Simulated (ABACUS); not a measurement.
Nd:

```xyz
1
Lattice="0.0000 2.6049 2.6049 2.6049 0.0000 2.6049 2.6049 2.6049 0.0000" Properties=species:S:1:pos:R:3 pbc="T T T"
Nd    0.0000    0.0000    0.0000
```

This isn't the form of Nd at room conditions, which is double hcp.

* Program: ABACUS 3.10.1
* Task: single point
* Functional: PBE
* Potentials or basis: PseudoDojo NC SR 0.4.1 PBE standard, lanthanides 3+ (f in core)
* Cutoff: 667 eV
* Density cutoff: 2667 eV
* Basis: plane waves
* k mesh: 9 × 9 × 9
* Occupations: fermi-dirac, width 0.05 eV
* Spin: collinear spin, ferromagnetic start
* Starting moments: [1.0] μB

On this cell: net moment 0.00 μB per cell; band gap on the k mesh none (metal or under the smearing width).

The same run follows on a disturbed copy (cell strained at random at fixed volume):

```xyz
1
Lattice="-0.0240 2.6273 2.5435 2.5845 -0.0414 2.5608 2.5778 2.6378 -0.0346" Properties=species:S:1:pos:R:3 pbc="T T T"
Nd   -0.0282   -0.0291   -0.0191
```

Problem. What does the disturbed cell give?

Solution. The energy (extrapolated to zero smearing) moves by +3.0 meV/atom; net moment 0.00 μB per cell; band gap on the k mesh none (metal or under the smearing width).

Caveats: the magnetic or orbital state may not be the lowest; all typed moments are zero, and the program then starts from 1 μB on every atom; spin-orbit coupling is left out, which moves the levels of the heavy elements; the 4f electrons are frozen in the core as for a trivalent ion, so they carry no moment and show no levels.

Time and hardware: of two timed runs behind this (PBE single point), the shorter took 3.2 s of wall time and the longer 25 s, on 4 MPI ranks of Intel Xeon Platinum 8488C (Sapphire Rapids). Launch command: `OMP_NUM_THREADS=1 mpirun -np 4 abacus > log`. The hosts were shared with other jobs, which can slow a run.
